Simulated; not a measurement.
HgO2: how the energy converges with the cutoff

HgO2, C2/m, a = 4.470 Å, b = 5.459 Å, c = 3.519 Å, β = 108.5°. The structure is a COD entry; whether it is the stable form wasn't checked. The program: PBE, PAW, cutoff varied, Γ-centred 10×10×10 mesh on 3 atoms, Gaussian smearing 0.02 eV; no spin polarisation. Single points at one geometry, the cutoff alone changed; ΔE is the energy at zero smearing over the run at 600 eV. The runs up to 350 eV lie under the cutoff recommended for these PAW datasets.

```
cutoff (eV)  ΔE (meV/atom)
        200        7689.45
        250        1608.70
        300         336.89
        350              ?
        420           5.59
        500           0.72
```

Assume ΔE falls exponentially with the cutoff, fit y = ln ΔE against x, the cutoff in eV, to the other rows, and predict the missing value.

y = 8.948, 7.383, 5.820, 1.721, -0.329. Means x = 334.0, y = 4.7086; Σ(Δx)² = 61120, ΣΔxΔy = -1924; the slope is their ratio. y = 15.22 − 0.03147 x, a factor of ten per 73 eV. At 350 eV this gives ΔE = 67.05 meV/atom. The run gave 64.43, a ratio of 1.04. Between neighbouring rows the decay runs from a factor of ten per 66 eV to one per 90 eV, so one exponential is only a rough guide.

Run times: 7 of the runs behind this (PBE single point; inputs of 3 atoms) took 2 to 7.5 s of wall time each (median 3.6 s), on 2 threads (processor not recorded). The program was a development build.
